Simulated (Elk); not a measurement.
Core levels of PtSe2

```xyz
3
Lattice="3.7173 0.0000 0.0000 -1.8587 3.2193 0.0000 0.0000 0.0000 5.8201" Properties=species:S:1:pos:R:3 pbc="T T T"
Pt    0.0000    0.0000    0.0000
Se    1.8587    1.0731    4.5083
Se    0.0000    2.1462    1.3118
```

Atom numbers follow the list: Pt1, Se2, Se3.

Structure from Materials Project entry mp-1115 (possibly hypothetical), not relaxed further.

Computed with DFT, PBE, all-electron APW+lo, Dirac cores, scalar-relativistic bands (Elk 11.2.3 with local patches).

Numerical set-up: a Γ-centred 9×9×5 k mesh, Fermi–Dirac smearing of 0.0272 eV, R·Kmax = 8 on the mean sphere radius, lmax = 10, no spin polarisation; no run of a second program bears this one out, and levels, gaps and moments can depend on Elk's basis and start.

Levels are Kohn–Sham eigenvalues in eV below the valence-band top. Cores are solved by the Dirac equation on point nuclei, without Breit or QED terms; the bands are scalar-relativistic. These are initial-state values: measured binding energies are usually larger (except deep s levels of the heaviest atoms), while splittings and shifts carry over better.

Pt1 (sphere radius 2.35 bohr, 75.98 e inside): 1s 78313.6, 2s 13745.3, 2p1/2 13172.0, 2p3/2 11442.8, 3s 3226.8, 3p1/2 2970.0, 3p3/2 2589.8, 3d3/2 2163.0, 3d5/2 2081.1, 4s 691.63, 4p1/2 582.70, 4p3/2 492.16, 4d3/2 314.00, 4d5/2 297.17, 5s 99.10
Se2 (sphere radius 2.02 bohr, 31.26 e inside): 1s 12495.9, 2s 1601.31, 2p1/2 1435.98, 2p3/2 1394.21, 3s 208.27, 3p1/2 151.73, 3p3/2 145.86

(1) What are the spin–orbit splittings of the core shells of Pt1?

Shifts from these values (positive: deeper below the valence-band top) under changes of the run:

```csv
change,Pt1 1s (eV),Pt1 5s (eV),Se2 1s (eV),Se2 3p3/2 (eV)
volume scaled by 0.94,?,+0.24,+0.06,+0.09
volume scaled by 0.98,+0.06,+0.08,+0.02,+0.03
volume scaled by 1.01,-0.03,-0.04,-0.01,-0.01
volume scaled by 1.04,-0.11,-0.14,-0.04,-0.06
volume scaled by 0.96,+0.12,?,+0.04,+0.06
volume scaled by 0.99,+0.03,+0.04,+0.01,+0.01
volume scaled by 1.02,-0.06,-0.07,-0.02,-0.03
volume scaled by 1.06,-0.17,-0.21,-0.06,-0.08
```

(2) Give the missing entry: row "volume scaled by 0.96", column "Pt1 5s (eV)".

(3) Give the missing entry: row "volume scaled by 0.94", column "Pt1 1s (eV)".

Answers

(1) 2p 1729.2 eV, 3p 380.2 eV, 3d 81.9 eV, 4p 90.5 eV, 4d 16.8 eV.

(2) +0.16.

(3) +0.18.

Timing: 9 timed runs behind this (inputs of 3 atoms) needed 2.2 to 4 min of wall time each (median 3.5 min), on one thread of Arm Neoverse N1 or Arm Neoverse V1. Launch command: `OMP_NUM_THREADS=1 elk`. The hosts were shared with other jobs.
